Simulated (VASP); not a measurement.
# TiSi (Amm2) in VASP: notebook

One crystal, TiSi, is run at these levels: LDA; tasks: single point.

Program: VASP 6.6.1. These are calculated values, not measurements. Logs are shortened: lines on timing, memory, paths and dates and some standing lists are left out, and cuts for length are marked.

## 1. The crystal as given

The structure is orthorhombic, space group Amm2 (No. 38). Conventional cell: a = 3.799 Å, b = 3.613 Å, c = 4.279 Å, α = 90.00°, β = 90.00°, γ = 90.00°. Ti (site symmetry mm2) is surrounded by 8 Si at 2.62 to 2.90 Å and 4 Ti at 2.80 Å. Si (site symmetry mm2) has 8 Ti at 2.62 to 2.90 Å and 4 Si at 2.80 Å as nearest neighbours.

The cell comes from a database or a generator and needn't be the stable form of this composition.

## 2. Single point, LDA

INCAR reads:

```
  ADDGRID = False
  ALGO = Normal
  EDIFF = 1E-6
  ENCUT = 500
  GGA = CA
  ISIF = 2
  ISMEAR = 0
  LASPH = True
  LCHARG = False
  LREAL = False
  LWAVE = False
  NELM = 100
  PREC = Low
  SIGMA = 0.05
```

KPOINTS reads:

```
k-points
0
Gamma
  6 8 8
```

POSCAR reads:

```
TiSi
1.0
    3.7989490000      0.0000000000      0.0000000000
    0.0000000000      1.8066970000      2.1394810000
    0.0000000000     -1.8066970000      2.1394810000
Ti Si
1 1
Direct
    0.0000000000      0.0448360000      0.0448360000
    0.5000000000      0.5566640000      0.5566640000
```

Potentials or basis: VASP PAW LDA potentials, release 64 (Ti_sv, Si).

Run with:

```bash
$ cat potpaw_LDA.64/Ti_sv/POTCAR potpaw_LDA.64/Si/POTCAR > POTCAR
$ mpirun -np 1 vasp_std > vasp.out
```

OUTCAR:

```text
EDIFF = 1E-6
   ENCUT = 500
   GGA = CA
   ISIF = 2
   ISMEAR = 0
   LASPH = True
   LREAL = False
   NELM = 100
   PREC = Low

 Found     84 irreducible k-points:

 Following reciprocal coordinates:
            Coordinates               Weight
  0.000000  0.000000  0.000000      1.000000
  0.166667  0.000000  0.000000      2.000000
  0.333333  0.000000  0.000000      2.000000
  0.500000  0.000000  0.000000      1.000000
  0.000000  0.125000 -0.000000      4.000000
  0.166667  0.125000 -0.000000      8.000000
   k-points           NKPTS =     84   k-points in BZ     NKDIM =     84   number of bands    NBANDS=     12
   number of dos      NEDOS =    301   number of ions     NIONS =      2
   total plane-waves  NPLWV =   6144
   dimension x,y,z NGX =    24 NGY =   16 NGZ =   16
   dimension x,y,z NGXF=    24 NGYF=   16 NGZF=   16
   ions per type =               1   1
   NGX,Y,Z   is equivalent  to a cutoff of  10.50,  9.50,  9.50 a.u.
   NGXF,Y,Z  is equivalent  to a cutoff of  10.50,  9.50,  9.50 a.u.
 SYSTEM =  unknown system
   PREC   = low       normal or accurate (medium, high low for compatibility)
   ISTART =      0    job   : 0-new  1-cont  2-samecut
   ICHARG =      2    charge: 1-file 2-atom 10-const
   ISPIN  =      1    spin polarized calculation?
   LNONCOLLINEAR =      F non collinear calculations
   LSORBIT =      F    spin-orbit coupling
   LASPH  =      T    aspherical Exc in radial PAW
   ENCUT  =  500.0 eV  36.75 Ry    6.06 a.u.   6.93  5.11  5.11*2*pi/ulx,y,z
   NELM   =    100;   NELMIN=  2; NELMDL= -5     # of ELM steps
   EDIFF  = 0.1E-05   stopping-criterion for ELM
[... 8 lines left out ...]
   TEBEG  =    0.0;   TEEND  =   0.0 temperature during run
   PSTRESS=    0.0 pullay stress
   NELECT =      16.0000    total number of electrons
   NUPDOWN=      -1.0000    fix difference up-down
   EMIN   =  10.00;   EMAX   =-10.00  energy-range for DOS
   EFERMI =   0.00;   METHOD = LEGACY
   ISMEAR =     0;   SIGMA  =   0.05  broadening in eV -4-tet -1-fermi 0-gaus
   EFERMI_NEDOS =   21; number of points for ismear=-14 and -15
   IALGO  =     38    algorithm
   IMIX   =      4    mixing-type and parameters
     AMIX     =   0.40;   BMIX     =  1.00
     AMIX_MAG =   1.60;   BMIX_MAG =  1.00
  volume/ion in A,a.u.               =      14.68        99.10
  Fermi-wavevector in a.u.,A,eV,Ry     =   1.337065  2.526686 24.323706  1.787742
  Thomas-Fermi vector in A             =   2.465642
   LORBIT       =      0    0 simple, 1 ext, 2 COOP (PROOUT), +10 PAW based schemes
   GGA     = CA    functional components
   LHFCALC =     F    Hartree Fock is set to
   AEXX    =    0.0000 exact exchange contribution
   IVDW    =     0    specifies the selected vdW correction
   LEPSILON=     F    determine dielectric tensor
   LRPA    =     F    only Hartree local field effects (RPA)
 non-spin polarized calculation
 Gauss-broadening in eV      SIGMA  =   0.05
  energy-cutoff  :      500.00
  volume of cell :       29.37
 maximum number of plane-waves:       762
   NGX = 13   NGY = 11   NGZ = 11

 number of electron      16.0000069 magnetization

 Free energy of the ion-electron system (eV)
  ---------------------------------------------------
  ext. energy  EPLUGINS =         0.00000000
  ---------------------------------------------------
  free energy    TOTEN  =       -15.71189382 eV

  energy without entropy =      -15.70926420  energy(sigma->0) =      -15.71057901

 E-fermi :   9.8932     XC(G=0): -11.9089

 val. band max:        9.8925781349   @ k =   0.3333   0.2500   0.2500
 cond. band min:       9.9108509136   @ k =   0.5000   0.1250  -0.0000
 fundamental gap:      0.0182727787
 Fermi energy:         9.8931966608

 k-point     1 :       0.0000    0.0000    0.0000
  band No.  band energies     occupation
      1     -46.1205      2.00000
      2     -22.9156      2.00000
      3     -22.4937      2.00000
      4     -22.3978      2.00000
      5      -1.6828      2.00000
      6       7.5426      2.00000
      7       8.3688      2.00000
      8       8.8301      2.00000
      9      11.4986      0.00000
     10      12.1808      0.00000
     11      12.6470      0.00000
     12      15.0076      0.00000

 k-point     2 :       0.1667    0.0000    0.0000
  band No.  band energies     occupation
      1     -46.1200      2.00000
      2     -22.9268      2.00000
      3     -22.4932      2.00000
      4     -22.3974      2.00000
      5      -1.4236      2.00000
      6       6.1026      2.00000
      7       8.8994      2.00000
      8       9.3531      2.00000
      9      11.1485      0.00000
     10      11.9985      0.00000
     11      12.6684      0.00000
     12      15.7319      0.00000

 k-point     3 :       0.3333    0.0000    0.0000
  band No.  band energies     occupation
      1     -46.1190      2.00000
      2     -22.9490      2.00000
      3     -22.4922      2.00000
      4     -22.3965      2.00000
      5      -0.7739      2.00000
      6       4.3737      2.00000
      7       9.0464      2.00000
      8      10.1609      0.00000
      9      10.6398      0.00000
     10      11.6965      0.00000
     11      12.7116      0.00000
     12      17.1813      0.00000

 k-point     4 :       0.5000    0.0000    0.0000
  band No.  band energies     occupation
      1     -46.1185      2.00000
      2     -22.9602      2.00000
      3     -22.4917      2.00000
      4     -22.3961      2.00000
      5      -0.3222      2.00000
      6       3.5340      2.00000
      7       9.1247      2.00000
      8      10.4369      0.00000
      9      10.4671      0.00000
     10      11.5666      0.00000
     11      12.7356      0.00000
     12      16.9842      0.00000

 k-point     5 :       0.0000    0.1250   -0.0000
  band No.  band energies     occupation
      1     -46.1102      2.00000
      2     -22.9052      2.00000
      3     -22.5472      2.00000
      4     -22.4223      2.00000
      5      -1.3717      2.00000
      6       7.7729      2.00000
      7       8.1357      2.00000
      8       8.7838      2.00000
      9      11.7819      0.00000
     10      12.2677      0.00000
     11      12.3342      0.00000
     12      13.5095      0.00000

 k-point     6 :       0.1667    0.1250   -0.0000
  band No.  band energies     occupation
      1     -46.1097      2.00000
      2     -22.9160      2.00000
      3     -22.5465      2.00000
      4     -22.4219      2.00000
      5      -1.1260      2.00000
      6       6.3032      2.00000
      7       8.8395      2.00000
      8       9.1287      2.00000
      9      11.3919      0.00000
     10      11.9227      0.00000
     11      12.4071      0.00000
     12      14.1668      0.00000

 [... further k-points ...]
[... 5 lines left out ...]
  --------------------------------------------------------------------------------------
  -------------------------------------------------------------------------------------
  Total       -1.2862784     -1.2002227     -1.7206866      0.0000000      0.0000000      0.0000000
  in kB      -70.1711092    -65.4764624    -93.8696361      0.0000000      0.0000000      0.0000000
  external PRESSURE =     -76.5057359 kB  Pullay stress =       0.0000000 kB

 VOLUME and BASIS-vectors are now :
 -----------------------------------------------------------------------------
  energy-cutoff  :      500.00
  volume of cell :       29.37
      direct lattice vectors                 reciprocal lattice vectors
     3.798949000  0.000000000  0.000000000     0.263230699  0.000000000  0.000000000
     0.000000000  1.806697000  2.139481000     0.000000000  0.276748121  0.233701538
     0.000000000 -1.806697000  2.139481000     0.000000000 -0.276748121  0.233701538

 POSITION                                       TOTAL-FORCE (eV/Angst)
 -----------------------------------------------------------------------------------
      0.00000      0.00000      0.19185         0.000000      0.000000      0.012699
      1.89947      0.00000      2.38194         0.000000      0.000000     -0.012699
 -----------------------------------------------------------------------------------
    total drift:                               -0.000000     -0.000070     -0.014127

  FREE ENERGIE OF THE ION-ELECTRON SYSTEM (eV)
  ---------------------------------------------------
  free  energy   TOTEN  =       -15.7118938223 eV

  energy  without entropy=      -15.7092642026  energy(sigma->0) =      -15.71057901
```

Wall time 12 s (1 thread of AMD EPYC 7R43 (Zen 3), shared host); peak memory 0.1 GiB.

The run converged, but some of its settings lie outside the range that counts as converged, so its numbers aren't taken as properties of the crystal.

What came out:

* Free energy: -15.7119 eV
* Pressure: -7.7 GPa
* Largest force: 0.013 eV/Å
* Band gap on the k mesh: none (metal or under the smearing width)

## 3. Single point, LDA

Changes to INCAR since step 2:

```diff
@@ -12,3 +12,3 @@
   NELM = 100
-  PREC = Low
+  PREC = Normal
   SIGMA = 0.05
```

KPOINTS is that of step 2.

POSCAR is that of step 2.

Potentials or basis: VASP PAW LDA potentials, release 64 (Ti_sv, Si).

Run with:

```bash
$ cat potpaw_LDA.64/Ti_sv/POTCAR potpaw_LDA.64/Si/POTCAR > POTCAR
$ mpirun -np 1 vasp_std > vasp.out
```

Wall time 11 s (1 thread of AMD EPYC 7R43 (Zen 3), shared host); peak memory 0.1 GiB.

These settings aren't checked as converged: the numbers below hold their error.

Results:

```
Free energy            : -15.7113 eV
Pressure               : -7.7 GPa
Largest force          : 0.020 eV/Å
Band gap on the k mesh : none (metal or under the smearing width)
```

## 4. Single point, LDA

Changes to INCAR since step 3:

```diff
@@ -9,6 +9,6 @@
   LCHARG = False
-  LREAL = False
+  LREAL = Auto
   LWAVE = False
   NELM = 100
-  PREC = Normal
+  PREC = Accurate
   SIGMA = 0.05
```

KPOINTS is that of step 3.

POSCAR is that of step 3.

Run with:

```bash
$ cat potpaw_LDA.64/Ti_sv/POTCAR potpaw_LDA.64/Si/POTCAR > POTCAR
$ mpirun -np 1 vasp_std > vasp.out
```

Wall time 22 s (1 thread of AMD EPYC 7R43 (Zen 3), shared host); peak memory 0.09 GiB.

These settings aren't checked as converged: the numbers below hold their error.

Results:

```yaml
Free_energy: -15.7128 eV
Pressure: -7.7 GPa
Largest_force: 0.014 eV/Å
Band_gap_on_the_k_mesh: none (metal or under the smearing width)
```

## 5. Single point, LDA

Changes to INCAR since step 4:

```diff
@@ -2,3 +2,3 @@
   ALGO = Normal
-  EDIFF = 1E-6
+  EDIFF = 1E-4
   ENCUT = 500
@@ -9,3 +9,3 @@
   LCHARG = False
-  LREAL = Auto
+  LREAL = False
   LWAVE = False
```

KPOINTS is that of step 4.

POSCAR is that of step 4.

Run with:

```bash
$ cat potpaw_LDA.64/Ti_sv/POTCAR potpaw_LDA.64/Si/POTCAR > POTCAR
$ mpirun -np 1 vasp_std > vasp.out
```

Wall time 15 s (1 thread of AMD EPYC 7R43 (Zen 3), shared host); peak memory 0.11 GiB.

These settings aren't checked as converged: the numbers below hold their error.

What came out:

- Free energy: -15.7113 eV
- Pressure: -7.9 GPa
- Largest force: 0.020 eV/Å
- Band gap on the k mesh: none (metal or under the smearing width)

## 6. Single point, LDA

Changes to INCAR since step 5:

```diff
@@ -2,4 +2,4 @@
   ALGO = Normal
-  EDIFF = 1E-4
-  ENCUT = 500
+  EDIFF = 1E-6
+  ENCUT = 400
   GGA = CA
```

KPOINTS reads:

```
k-points
0
Gamma
  7 10 10
```

POSCAR is that of step 5.

Potentials or basis: VASP PAW LDA potentials, release 64 (Ti_sv, Si).

Run with:

```bash
$ cat potpaw_LDA.64/Ti_sv/POTCAR potpaw_LDA.64/Si/POTCAR > POTCAR
$ mpirun -np 1 vasp_std > vasp.out
```

Run time: 21 s. Hardware: 1 thread of AMD EPYC 7R43 (Zen 3), shared host; peak memory 0.11 GiB.

The run converged, but some of its settings lie outside the range that counts as converged, so its numbers aren't taken as properties of the crystal.

What came out:

```
Free energy            : -15.7202 eV
Pressure               : -8.2 GPa
Largest force          : 0.034 eV/Å
Band gap on the k mesh : none (metal or under the smearing width)
```

## 7. The reference run

An earlier run on the cell as given: functional PBEsol; potentials or basis VASP PAW PBE potentials, release 64 (Ti_sv, Si); cutoff 520 eV; k mesh 7 × 10 × 10; occupations fermi-dirac, width 0.05 eV; no spin polarisation.

- Pressure: -4.4 GPa
- Largest force: 0.042 eV/Å
- Band gap on the k mesh: none (metal or under the smearing width)
